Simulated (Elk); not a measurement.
**Er: computed DOS**

```cif
data_structure
_symmetry_space_group_name_H-M 'P 1'
_symmetry_Int_Tables_number 1
_cell_length_a 3.5070
_cell_length_b 3.5070
_cell_length_c 3.5070
_cell_angle_alpha 60.000
_cell_angle_beta 60.000
_cell_angle_gamma 60.000
_cell_volume 30.50
loop_
_atom_site_label
_atom_site_type_symbol
_atom_site_fract_x
_atom_site_fract_y
_atom_site_fract_z
_atom_site_occupancy
Er1 Er 0.00000 0.00000 0.00000 1
```

The runs use the primitive cell with vectors (0.000, 2.480, 2.480), (2.480, 0.000, 2.480), (2.480, 2.480, 0.000) Å, to which the k mesh refers.

Conventional cell: a = 4.960 Å, b = 4.960 Å, c = 4.960 Å, α = 90.00°, β = 90.00°, γ = 90.00°. Er (atom 1) has 12 Er at 3.51 Å as nearest neighbours.

Structure from Materials Project entry mp-10752 (possibly hypothetical), not relaxed further.

Where the f shell is localised, expect the real compound to differ from this run without U.

Runs of this kind can end on a higher state of the open shell or of the magnetic order, so this needn't be the ground state of the method.

No spin–orbit coupling, which matters for the heavy atoms here.

Level of theory: Elk 11.2.3 with local patches, DFT, PBE, all-electron APW+lo, Dirac cores, scalar-relativistic bands.

Sampling and basis: a Γ-centred 11×11×11 k mesh, Fermi–Dirac smearing of 0.0272 eV, R·Kmax = 8 on the mean sphere radius, lmax = 10, spin-polarised from start moments Er up, ending with a cell moment of 2.35 μB; no run of a second program bears this one out, and levels, gaps and moments can depend on Elk's basis and start.

States per eV and cell, averaged over 0.4 eV, from -5.1 to 5.9 eV, with energies (bin centres) from the Fermi level; empty bins are left out. The partial columns, the largest 5 alone, are parts inside the muffin-tin spheres by angular momentum, or the part between the spheres (interstitial), summed over atoms of an element and both spins.

```csv
E (eV),spin-up,spin-down,Er f,interstitial,Er d,Er p,Er s
-5.0,0.02,0.01,0.00,0.02,0.00,0.00,0.01
-4.7,0.04,0.04,0.00,0.05,0.00,0.00,0.03
-4.3,0.06,0.06,0.00,0.08,0.00,0.00,0.04
-3.9,0.08,0.08,0.00,0.10,0.00,0.01,0.04
-3.5,0.11,0.10,0.01,0.13,0.00,0.01,0.05
-3.1,0.57,0.12,0.43,0.17,0.01,0.02,0.07
-2.7,1.92,0.15,1.74,0.22,0.02,0.02,0.07
-2.3,5.07,0.21,4.76,0.34,0.06,0.03,0.09
-2.0,7.42,0.31,7.03,0.45,0.11,0.04,0.12
-1.6,4.23,0.46,3.87,0.49,0.17,0.04,0.11
-1.2,0.53,0.59,0.26,0.50,0.22,0.04,0.10
-0.8,0.44,4.94,4.56,0.48,0.24,0.04,0.06
-0.4,0.39,4.51,4.01,0.50,0.32,0.05,0.02
0.0,0.60,6.07,5.26,0.76,0.54,0.09,0.01
0.4,0.78,3.57,2.99,0.73,0.51,0.11,0.01
0.7,0.71,1.11,0.64,0.63,0.44,0.11,0.00
1.1,0.79,0.80,0.22,0.68,0.57,0.12,0.01
1.5,0.81,0.90,0.13,0.74,0.69,0.12,0.02
1.9,0.63,0.83,0.08,0.63,0.64,0.09,0.02
2.3,0.41,0.56,0.04,0.39,0.48,0.05,0.01
2.7,0.47,0.40,0.02,0.30,0.53,0.01,0.00
3.1,0.56,0.53,0.01,0.35,0.71,0.01,0.00
3.4,0.60,0.57,0.02,0.38,0.75,0.02,0.01
3.8,0.63,0.65,0.03,0.43,0.77,0.03,0.02
4.2,0.52,0.55,0.03,0.34,0.65,0.03,0.02
4.6,0.42,0.46,0.02,0.26,0.57,0.02,0.01
5.0,0.39,0.38,0.02,0.21,0.51,0.02,0.00
5.4,0.44,0.39,0.02,0.21,0.58,0.02,0.00
5.8,0.50,0.43,0.02,0.22,0.66,0.02,0.01
```

(1) Which of the resolved shells contributes most within 0.3 eV of the Fermi level?

(2) Where is the centre of the filled Er f states between -15 eV and the top of the filled states?

## Answers

(1) Er f, with 78 % of all states there; Er d follows with 8 %.

(2) -1.48 eV from the Fermi level.

The Elk run behind this needed 2.8 min on one thread (processor not recorded).
